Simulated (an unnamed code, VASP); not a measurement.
# Ba8Zr4S17 (start site: S_i by the interstitialcy path): VASP beside the unnamed code, part 2 of 3

Aim: how closely do two programs agree when they are given the same cell, functional and k mesh? The unnamed-code run is a path of several images between two structures; VASP solves one of them, and the two are compared there.

VASP 6.6.1 and the unnamed code.

So far: Starting point; the unnamed code: path of images, PBEsol.

**3. VASP: single point, PBEsol, pair 1**

Level of this step: VASP Kohn-Sham DFT of a periodic cell, PBEsol, VASP PAW PBE potentials, recommended; plane waves and PAW (Ba_sv, Zr_sv, S) (VASP).

The same cell, functional and mesh now go to VASP, with its own data sets.

Lines of VASP's logs that name or quote its potential files are left out.

The input, INCAR:

```
SYSTEM = Ba8Zr4S17
  PREC = Accurate
  ENCUT = 520
  EDIFF = 1E-7
  ISMEAR = 0
  SIGMA = 0.01
  LREAL = Auto
  LASPH = .True.
  NELM = 100
  ALGO = Normal
  ISIF = 2
  LWAVE = .False.
  LCHARG = .False.
  GGA = PS
  NELECT = 232.0
  NBANDS = 135
```

The input, POSCAR:

```
Ba8Zr4S17
1.0
    0.0000000000     -9.8514454900      0.0000000000
    9.8514454900      0.0000000000      0.0000000000
   -2.4628613700      2.4628613700      7.7872733100
Ba Zr S
8 4 17
Direct
    0.3197290790      0.3243529690      0.2719542407
    0.1990975467      0.1657615250      0.7268446573
    0.3210992817      0.8144030314      0.2731144671
    0.1655039919      0.7064382137      0.7221448094
    0.8122474198      0.3162719810      0.2698780326
    0.6625227165      0.1600958387      0.7264373260
    0.8080492090      0.8102973055      0.2664074982
    0.7061836394      0.7053444732      0.7217830653
    0.0093419290      0.0193454356      0.0372081457
    0.0082232162      0.5075725762      0.0232695056
    0.5069848165     -0.0033535907      0.0280999512
    0.5025878858      0.5067371246      0.0128107742
    0.2511953173      0.0038991208      0.0070206859
   -0.0113728064      0.2436193166     -0.0480029383
    0.4242998187      0.3638928458      0.6483054850
    0.0776493402      0.1253941103      0.3419612866
    0.2353559957      0.4891235268     -0.0592498788
    0.0057701212      0.7602234659      0.0137523104
    0.3966799053      0.9269839104      0.6593572353
    0.1126934532      0.5752761275      0.3309639841
    0.7495619208     -0.0012933733     -0.0034969878
    0.5049373018      0.2510896809      0.0203995665
    0.6452660001      0.3945883708      0.5757655885
    0.5911813150      0.0332366961      0.3311715022
    0.7496561703      0.4969135649     -0.0092319862
    0.4863350520      0.7308219146     -0.0665123695
    0.9228945292      0.9051442406      0.6580703920
    0.5671452503      0.6170030098      0.3184797684
   -0.0994436640      0.4591886713      0.6454489010
```

The input, KPOINTS:

```
regular mesh
0
Gamma
  1 1 1
  0 0 0
```

The projector-augmented-wave data sets are Ba_sv, Zr_sv and S (PBE family, release 64).

Launch:

```console
> mpirun -np 1 vasp_gam > vasp.out
```

Numbers of over 12 decimals in the logs are rounded to 6 here.

What it wrote:

```text
[banner, memory and clock lines left out]
POSCAR found type information on POSCAR BaZrS
 POSCAR found :  3 types and      29 ions
|                                                                             |
|                                                                             |
|     You enforced a specific xc type in the INCAR file but a different       |
|     [... a line on the potential file left out ...]
|     I HOPE YOU KNOW WHAT YOU ARE DOING!                                     |
|                                                                             |

 LDA part: xc-table for (Slater+PW92), standard interpolation
 POSCAR, INCAR and KPOINTS ok, starting setup
 FFT: planning ... GRIDC
 FFT: planning ... GRID_SOFT
 FFT: planning ... GRID
 WAVECAR not read
 entering main loop
N       E                     dE             d eps       ncg     rms          rms(c)
DAV:   1     0.274548018781E+04    0.27455E+04   -0.11874E+05   270   0.164E+03
DAV:   2     0.191807984780E+03   -0.25537E+04   -0.24912E+04   405   0.380E+02
DAV:   3    -0.162917627522E+03   -0.35473E+03   -0.35120E+03   348   0.141E+02
DAV:   4    -0.181579942645E+03   -0.18662E+02   -0.18622E+02   396   0.304E+01
DAV:   5    -0.182732074800E+03   -0.11521E+01   -0.11518E+01   420   0.605E+00    0.400E+01
DAV:   6    -0.172037665111E+03    0.10694E+02   -0.34385E+01   308   0.125E+01    0.196E+01
DAV:   7    -0.171835152481E+03    0.20251E+00   -0.61982E+00   372   0.510E+00    0.834E+00
DAV:   8    -0.171816991421E+03    0.18161E-01   -0.63231E-01   364   0.206E+00    0.306E+00
DAV:   9    -0.171822488009E+03   -0.54966E-02   -0.87673E-02   308   0.819E-01    0.926E-01
DAV:  10    -0.171824727316E+03   -0.22393E-02   -0.16768E-02   324   0.365E-01    0.341E-01
DAV:  11    -0.171826021111E+03   -0.12938E-02   -0.24658E-03   348   0.148E-01    0.162E-01
DAV:  12    -0.171826585547E+03   -0.56444E-03   -0.88451E-04   372   0.675E-02    0.651E-02
DAV:  13    -0.171826840107E+03   -0.25456E-03   -0.26704E-04   332   0.415E-02    0.340E-02
DAV:  14    -0.171826911831E+03   -0.71724E-04   -0.71688E-05   316   0.198E-02    0.212E-02
DAV:  15    -0.171826934383E+03   -0.22552E-04   -0.26222E-05   308   0.109E-02    0.669E-03
DAV:  16    -0.171826936502E+03   -0.21192E-05   -0.33016E-06   356   0.357E-03    0.376E-03
DAV:  17    -0.171826936764E+03   -0.26155E-06   -0.72166E-07   276   0.196E-03    0.226E-03
DAV:  18    -0.171826936767E+03   -0.30595E-08   -0.29241E-07   236   0.135E-03
   1 F= -.17182694E+03 E0= -.17182694E+03  d E =-.936253E-41
[... lines that VASP prints between these steps are left out ...]
```

Hardware: 1 MPI rank of an x86-64 processor (model not recorded), shared host.

Parts of OUTCAR (step 3):

```text
 ion  position               nearest neighbor table
   1  0.320  0.324  0.272-  15 2.98  22 3.13  20 3.22  13 3.24  16 3.37  23 3.41  14 3.51  17 3.55
                            28 3.63   9 3.92  10 3.95  12 3.99  11 4.06   2 4.25
   2  0.199  0.166  0.727-  16 3.06  19 3.09  17 3.14  13 3.16  14 3.17  22 3.24  15 3.29  27 3.54
                            11 4.07  12 4.15   9 4.20   1 4.25   4 4.52   6 4.57
   3  0.321  0.814  0.273-  19 3.02  28 3.11  18 3.19  24 3.25  13 3.26  20 3.36  17 3.52  26 3.61
                            11 3.91  10 3.96  12 3.96   9 4.04   4 4.30
   4  0.166  0.706  0.722-  20 3.10  27 3.12  26 3.12  13 3.15  17 3.18  18 3.23  29 3.36  19 3.40
                             9 4.09  11 4.11  10 4.25   3 4.30   8 4.52   2 4.52
   5  0.812  0.316  0.270-  29 2.96  22 3.10  16 3.24  21 3.25  25 3.29  23 3.38  14 3.53  20 3.73
                             9 3.89  11 3.99  12 4.02  10 4.04   6 4.24
   6  0.663  0.160  0.726-  23 2.93  21 3.09  24 3.10  15 3.14  14 3.20  22 3.23  19 3.29  25 3.38
                            27 3.64  11 4.03   9 4.19  12 4.19   5 4.24   8 4.49   2 4.57
   7  0.808  0.810  0.266-  27 3.05  24 3.11  25 3.23  18 3.24  28 3.25  21 3.28  26 3.50  11 3.87
                            12 3.90  10 3.98   9 4.07   8 4.27   8 4.66
   8  0.706  0.705  0.722-  23 2.94  21 3.09  29 3.13  26 3.16  27 3.16  28 3.17  18 3.19  25 3.44
                            19 3.75   9 4.04  11 4.19  10 4.21   7 4.27   6 4.49   4 4.52   7 4.66
   9  0.009  0.019  0.037-  16 2.39  13 2.47  21 2.48  18 2.50  14 2.51  27 2.96   5 3.89   1 3.92
                             8 4.04   3 4.04   7 4.07   4 4.09   6 4.19   2 4.20
  10  0.008  0.508  0.023-  20 2.41  25 2.48  14 2.49  18 2.51  17 2.52  29 2.98   1 3.95   3 3.96
                             7 3.98   5 4.04   8 4.21   4 4.25
  11  0.507  0.997  0.028-  24 2.39  13 2.48  21 2.48  26 2.50  22 2.53  19 2.89   7 3.87   3 3.91
                             5 3.99   6 4.03   1 4.06   2 4.07   4 4.11   8 4.19
  12  0.503  0.507  0.013-  28 2.41  26 2.48  25 2.49  17 2.52  22 2.54  15 2.89   7 3.90   3 3.96
                             1 3.99   5 4.02   2 4.15   6 4.19
  13  0.251  0.004  0.007-   9 2.47  11 2.48   4 3.15   2 3.16   1 3.24   3 3.26
  14  0.989  0.244  0.952-  10 2.49   9 2.51   2 3.17   6 3.20   1 3.51   5 3.53
  15  0.424  0.364  0.648-  23 2.47  12 2.89   1 2.98   6 3.14   2 3.29
  16  0.078  0.125  0.342-   9 2.39   2 3.06   5 3.24   1 3.37
  17  0.235  0.489  0.941-  12 2.52  10 2.52   2 3.14   4 3.18   3 3.52   1 3.55
  18  0.006  0.760  0.014-   9 2.50  10 2.51   3 3.19   8 3.19   4 3.23   7 3.24
  19  0.397  0.927  0.659-  11 2.89   3 3.02   2 3.09   6 3.29   4 3.40   8 3.75
  20  0.113  0.575  0.331-  10 2.41   4 3.10   1 3.22   3 3.36   5 3.73
  21  0.750  0.999  0.997-   9 2.48  11 2.48   8 3.09   6 3.09   5 3.25   7 3.28
  22  0.505  0.251  0.020-  11 2.53  12 2.54   5 3.10   1 3.13   6 3.23   2 3.24
  23  0.645  0.395  0.576-  29 2.45  15 2.47   6 2.93   8 2.94   5 3.38   1 3.41
  24  0.591  0.033  0.331-  11 2.39   6 3.10   7 3.11   3 3.25
  25  0.750  0.497  0.991-  10 2.48  12 2.49   7 3.23   5 3.29   6 3.38   8 3.44
  26  0.486  0.731  0.933-  12 2.48  11 2.50   4 3.12   8 3.16   7 3.50   3 3.61
  27  0.923  0.905  0.658-   9 2.96   7 3.05   4 3.12   8 3.16   2 3.54   6 3.64
  28  0.567  0.617  0.318-  12 2.41   3 3.11   8 3.17   7 3.25   1 3.63
  29  0.901  0.459  0.645-  23 2.45   5 2.96  10 2.98   8 3.13   4 3.36

 number of electron     231.9999999 magnetization

 Free energy of the ion-electron system (eV)
  ---------------------------------------------------
  PAW double counting   =     22254.73183126   -22118.23373813
  entropy T*S    EENTRO =        -0.00000000
  ext. energy  EPLUGINS =         0.00000000
  ---------------------------------------------------
  free energy    TOTEN  =      -171.82693677 eV

  energy without entropy =     -171.82693677  energy(sigma->0) =     -171.82693677

 E-fermi :   4.2914

 val. band max:        4.1968738507   @ k =   0.0000   0.0000   0.0000
 cond. band min:       5.1988709498   @ k =   0.0000   0.0000   0.0000
 fundamental gap:      1.0019970992
 Fermi energy:         4.2913695242

 k-point     1 :       0.0000    0.0000    0.0000
  band No.  band energies     occupation
      1     -44.9234      2.00000
      2     -44.8489      2.00000
      3     -44.8466      2.00000
      4     -44.7972      2.00000
      5     -23.3528      2.00000
      6     -23.3477      2.00000
      7     -23.3247      2.00000
      8     -23.3169      2.00000
      9     -23.1204      2.00000
     10     -23.0906      2.00000
     11     -23.0755      2.00000
     12     -23.0530      2.00000
     13     -23.0449      2.00000
     14     -23.0393      2.00000
     15     -23.0351      2.00000
     16     -23.0122      2.00000
     17     -22.9941      2.00000
     18     -22.9817      2.00000
     19     -22.9702      2.00000
     20     -22.9693      2.00000
     21     -22.9586      2.00000
     22     -22.9026      2.00000
     23     -22.8706      2.00000
     24     -22.8373      2.00000
     25      -9.9362      2.00000
     26      -9.6130      2.00000
     27      -9.5364      2.00000
     28      -9.4304      2.00000
     29      -9.2725      2.00000
     30      -9.1504      2.00000
     31      -9.0495      2.00000
     32      -8.9475      2.00000
     33      -8.9368      2.00000
     34      -8.8135      2.00000
     35      -8.7759      2.00000
     36      -8.7435      2.00000
     37      -8.6708      2.00000
     38      -8.6222      2.00000
     39      -8.6027      2.00000
     40      -8.5713      2.00000
     41      -8.5623      2.00000
     42      -8.5491      2.00000
     43      -8.5329      2.00000
     44      -8.4557      2.00000
     45      -8.3625      2.00000
     46      -8.3423      2.00000
     47      -8.2284      2.00000
     48      -8.1885      2.00000
     49      -8.1718      2.00000
     50      -8.1182      2.00000
     51      -7.9319      2.00000
     52      -7.7949      2.00000
     53      -7.7696      2.00000
     54      -7.6579      2.00000
[...]
128       6.7094      0.00000
 [bands above 128 left out]

------------------------ aborting loop because EDIFF is reached ----------------------------------------

  FORCE on cell =-STRESS in cart. coord.  units (eV):
  Direction    XX          YY          ZZ          XY          YZ          ZX
  --------------------------------------------------------------------------------------
  augment  -354.43431  -351.22072  -354.90759    -0.68837    -0.12483     0.11495
  -------------------------------------------------------------------------------------
  Total       21.7124111     17.4018036     20.0860245      0.8012804      0.2871783     -0.5792534
  in kB       46.0291866     36.8909222     42.5813313      1.6986728      0.6088031     -1.2279871
  external PRESSURE =      41.8338134 kB  Pullay stress =       0.0000000 kB

 VOLUME and BASIS-vectors are now :
 -----------------------------------------------------------------------------
  energy-cutoff  :      520.00
  volume of cell :      755.76
      direct lattice vectors                 reciprocal lattice vectors
     0.000000000 -9.851445490  0.000000000     0.000000000 -0.101507946  0.032103663
     9.851445490  0.000000000  0.000000000     0.101507946  0.000000000  0.032103663
    -2.462861370  2.462861370  7.787273310     0.000000000  0.000000000  0.128414653

 POSITION                                       TOTAL-FORCE (eV/Angst)
 -----------------------------------------------------------------------------------
      2.52556     -2.48001      2.11778         0.012772      0.010751     -0.026871
     -0.15713     -0.17128      5.66014         0.014409      0.028935     -0.041065
      7.35040     -2.49065      2.12682         0.004612      0.021231     -0.019369
      5.18089      0.14809      5.62354        -0.021031     -0.011488     -0.053023
      2.45106     -7.33714      2.10161         0.007966     -0.018458     -0.018595
     -0.21194     -4.73769      5.65697        -0.080356     -0.020684     -0.004274
      7.32647     -7.30433      2.07459        -0.011675     -0.037640      0.000951
      5.17101     -5.17928      5.62072         0.078439      0.025648     -0.016825
      0.09894     -0.00039      0.28975         0.002336      0.002659      0.010592
      4.94301     -0.02370      0.18121         0.000055     -0.000912      0.003625
      9.74920     -4.92533      0.21882         0.003422     -0.006785      0.008583
      4.96054     -4.91967      0.09976        -0.002145      0.003258     -0.005872
      0.02112     -2.45735      0.05467        -0.002041     -0.001317      0.021664
      0.05537     -7.39477      7.41346         0.005690      0.006679      0.012687
      1.98818     -2.58328      5.04853         0.032578      0.024759      0.063230
      0.39311      0.07725      2.66295        -0.016796     -0.005368     -0.027402
      2.50164     -0.00166      7.32588         0.003519      0.001318      0.025428
      7.45543     -0.02297      0.10709        -0.001007      0.002253      0.009939
      7.50823     -2.28397      5.13460        -0.040552     -0.023136      0.036673
      4.85218     -0.29507      2.57731         0.003915      0.017553     -0.022331
      7.38446     -4.93002      7.76004        -0.008102      0.000663      0.039210
      2.42336     -4.92412      0.15886         0.003378      0.006184     -0.011725
      2.46923     -4.93877      4.48364         0.001743     -0.002258     -0.056653
     -0.48820     -5.00836      2.57892         0.043915      0.010986     -0.012230
      2.45519     -4.94507      7.71538        -0.009038     -0.003132     -0.018671
      4.90060     -2.49205      7.26932        -0.010870     -0.002693      0.016381
      7.29624     -7.47111      5.12457         0.052457      0.009787      0.027502
      5.29400     -4.80283      2.48009        -0.035900     -0.011690     -0.007656
      2.93402     -7.28213      5.02629        -0.031692     -0.027101      0.066096
 -----------------------------------------------------------------------------------
    total drift:                               -0.000580      0.001821     -0.006157

  FREE ENERGIE OF THE ION-ELECTRON SYSTEM (eV)
  ---------------------------------------------------
  free  energy   TOTEN  =      -171.8269367669 eV

  energy  without entropy=     -171.8269367669  energy(sigma->0) =     -171.82693677
```

The run ends at a pressure of 4.18 GPa, with forces up to 0.084 eV/Å.

**4. Differences**

Known differences besides the potentials themselves: fixed occupations in the unnamed code, narrow Gaussian smearing in VASP; the cutoff is 420 eV in the unnamed code and 520 eV in VASP (PREC = Accurate, projectors in real space); the unnamed code makes its cores anew for this functional, VASP keeps those of its PBE data sets. Total energies have different zeros and are not compared.

Forces on 7 of the 29 atoms, those with the largest forces and the largest differences (eV/Å; atoms numbered as in POSCAR):

```
atom      unnamed x, y, z            VASP x, y, z
 Ba4  0.000, 0.000, 0.000  -0.021, -0.011, -0.053
 Ba6  0.000, 0.000, 0.000  -0.080, -0.021, -0.004
 Ba8  0.000, 0.000, 0.000    0.078, 0.026, -0.017
 S15  0.000, 0.000, 0.000     0.033, 0.025, 0.063
 S19  0.000, 0.000, 0.000   -0.041, -0.023, 0.037
 S27  0.000, 0.000, 0.000     0.052, 0.010, 0.028
 S29  0.000, 0.000, 0.000   -0.032, -0.027, 0.066
```

The forces differ by 25 meV/Å r.m.s., where the r.m.s. force is 0.000 eV/Å in the unnamed code and 0.025 eV/Å in VASP: the atoms lie near their places of rest in the unnamed code, so a percentage would say little (all taken over all components). The cell carries a charge of -2 e against a uniform background, so its pressure also hangs on how the neutralising background is counted, and in a defect's cell a gap may be the spacing between its levels.

**5. The unnamed code: path of images, PBEsol**

With cell and atoms fixed, the geometry can't cause a difference; cores, projectors, grids and the points listed under the comparison can.

The unnamed-code run is a path of several images between two structures; VASP solves one of them, and the two are compared there.

This is the run of step 2 again, met here at its other cell.

(Part 2 of 3 ends here.)

[Lines on the potential files, build, host, timing and source positions are cut from VASP's logs without a mark.]

[Logs are printed without paths, hosts, clocks, repeated set-up lines and the standing remarks that a program may print on its own settings, such as how far it seeks lower states.]

[Hosts, paths, dates, database ids (printed as entryN), source tags and the programs' standing remarks are cut or masked in the printed files.]

[VASP runs that did not converge can be left out without a line of their own.]
